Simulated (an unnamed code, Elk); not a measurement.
# GaIr (Pm-3m): two all-electron programs compared

```yaml
crystal:
  lattice:
    - [3.00400, 0.00000, 0.00000]
    - [0.00000, 3.00400, 0.00000]
    - [0.00000, 0.00000, 3.00400]
  atoms:
    - { symbol: Ga, position: [0.00000, 0.00000, 0.00000] }
    - { symbol: Ir, position: [0.50000, 0.50000, 0.50000] }
```

Cell and positions are as listed in the database, not relaxed. Both programs use PBEsol, scalar-relativistic bands, a 10×10×10 mesh for the density and a 16×16×16 mesh for the levels. Elk 11.2.3 with local patches: APW+lo, RKmax 7.5, extra and conduction local orbitals on the fine mesh. The unnamed code: LAPW with a basis error target of 1 meV/atom.

(1) How do the interband spectra along x compare, as means of ε₂ over windows of 3 eV (independent particles; Gaussian lines of σ = 0.15 eV in the unnamed code, Lorentzian lines of half width 0.14 eV in Elk)?

## Answers

(1) 

```csv
window (eV),Elk,unnamed code,unnamed code/Elk
3 to 6,9.99,9.97,1.00
6 to 9,9.81,10.17,1.04
9 to 12,4.78,4.75,0.99
12 to 15,2.61,2.57,0.98
15 to 18,1.49,1.47,0.98
18 to 21,0.94,0.92,0.97
21 to 24,0.91,0.90,0.99
24 to 27,0.77,0.77,1.00
```

Lorentzian tails move some weight between windows, most of all next to a gap or a strong peak.

Keep in mind: no spin-orbit coupling on heavy atoms; filled d bands lie too high at this level, so their transitions start too early; these sums move with the mesh, by several per cent and more for small sheets; Fermi surface not resolved by the mesh.

Wall-clock with 2 atoms in the input: PBEsol band structure in the unnamed code, 96 s, on one thread of Intel Xeon 6975P-C (Granite Rapids). The hosts were shared with other jobs. The unnamed code was a development build.
